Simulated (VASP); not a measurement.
Crystal: NaMgF3.

```xyz
5
Lattice="3.9508 0.0000 0.0000 0.0000 3.9508 0.0000 0.0000 0.0000 3.9508" Properties=species:S:1:pos:R:3 pbc="T T T"
Mg    1.9754    1.9754    1.9754
Na    0.0000    0.0000    0.0000
F     0.0000    1.9754    1.9754
F     1.9754    0.0000    1.9754
F     1.9754    1.9754    0.0000
```

The cell comes from a database or a generator and needn't be the stable form of this composition.

```yaml
Program: VASP 6.6.1
Task: single point
Functional: PBE
Potentials_or_basis: VASP PAW PBE potentials, release 64 (Mg, Na_pv, F)
Cutoff: 520 eV
k_mesh: 7 × 7 × 7
Occupations: fermi-dirac, width 0.05 eV
Spin: no spin polarisation
```

On this cell: pressure -0.3 GPa; largest force zero by symmetry; band gap on the k mesh 5.95 eV, indirect (least direct gap 6.36 eV).

The same run follows on a disturbed copy (atoms moved at random, drawn with an rms of 0.05 Å):

```xyz
5
Lattice="3.9508 0.0000 0.0000 0.0000 3.9508 0.0000 0.0000 0.0000 3.9508" Properties=species:S:1:pos:R:3 pbc="T T T"
Mg    1.9047    1.9777    2.0411
Na    0.0319    0.0252   -0.0172
F    -0.0193    1.9765    2.0011
F     2.0007   -0.0063    1.9697
F     1.9878    2.0077   -0.0121
```

**Question.** What does the disturbed cell give?

**Answer.** The energy moves by +11.9 meV/atom; pressure 0.0 GPa; largest force 1.040 eV/Å; band gap on the k mesh 5.94 eV, indirect (least direct gap 6.34 eV).

Forces in eV/Å, atoms in the order of the input:
```
Mg   0.653 -0.022 -0.809
Na  -0.108 -0.026  0.052
F   -0.215 -0.052 -0.012
F   -0.178  0.188  0.028
F   -0.152 -0.087  0.741
```

Stress tensor (GPa, compression positive):
```
-0.01  0.03  0.11
 0.03 -0.41  0.01
 0.11  0.01  0.55
```

Caveats: an odd mesh through Γ misses points on the zone boundary, where band edges often lie.

Timing: of two timed runs behind this (PBE single point; inputs of 5 atoms), the shorter needed 22 s of wall time and the longer 2.8 min, on one MPI rank of Intel Xeon Platinum 8488C (Sapphire Rapids). Launch command: `mpirun -np 1 vasp_std > vasp.out`. The hosts were shared with other jobs, which can slow a run.
